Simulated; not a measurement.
# GeI2

```yaml
crystal:
  lattice:
    - [4.13000, 0.00000, 0.00000]
    - [-2.06500, 3.57668, 0.00000]
    - [0.00000, 0.00000, 6.79000]
  atoms:
    - { symbol: Ge, position: [0.00000, 0.00000, 0.00000] }
    - { symbol: I, position: [0.33333, 0.66667, 0.25000] }
    - { symbol: I, position: [0.66667, 0.33333, 0.75000] }
```

Atom numbers follow the list: Ge1, I2, I3.

The cell is COD entry 9009105, as deposited and not checked against the literature; nothing was relaxed. Its inner coordinates are ideal values, not refined ones.

No spin–orbit coupling, which matters for the heavy atoms here.

Methods: DFT, PBE, all-electron LAPW, scalar-relativistic; DFT, PBE, PAW with the program's default frozen-core files, scalar-relativistic.

For LAPW: a Γ-centred 8×8×5 k mesh, Fermi–Dirac smearing of 0.01 eV, basis error target 1 meV/atom, no spin polarisation. PAW takes a cutoff of 420 eV at this cell. The runs share mesh, smearing and spin set-up. Values come from LAPW unless marked.

```json
{"Pressure at this cell": "40.6 kbar", "Band gap": "1.86 eV", "Stress xx, yy, zz (compression positive)": "4.11, 4.11, 3.97 GPa", "Largest force": "0.465 eV/Å on I2", "Smallest direct gap on the path": "1.93 eV", "Löwdin charges (with 0.10 e of the cell spilling out of the atomic basis, so their sizes and signs hang on that basis)": "Ge1 0.05, I2 0.03 e", "Bader charges (from the PAW run)": "Ge1 +0.70, I2 -0.35 e", "Volume per atom": "33.43 Å³"}
```

Run times: of two timed runs behind this (inputs of 3 atoms), the shorter needed 23 s of wall time and the longer 52 s, on one thread (processor not recorded). The program was a development build.
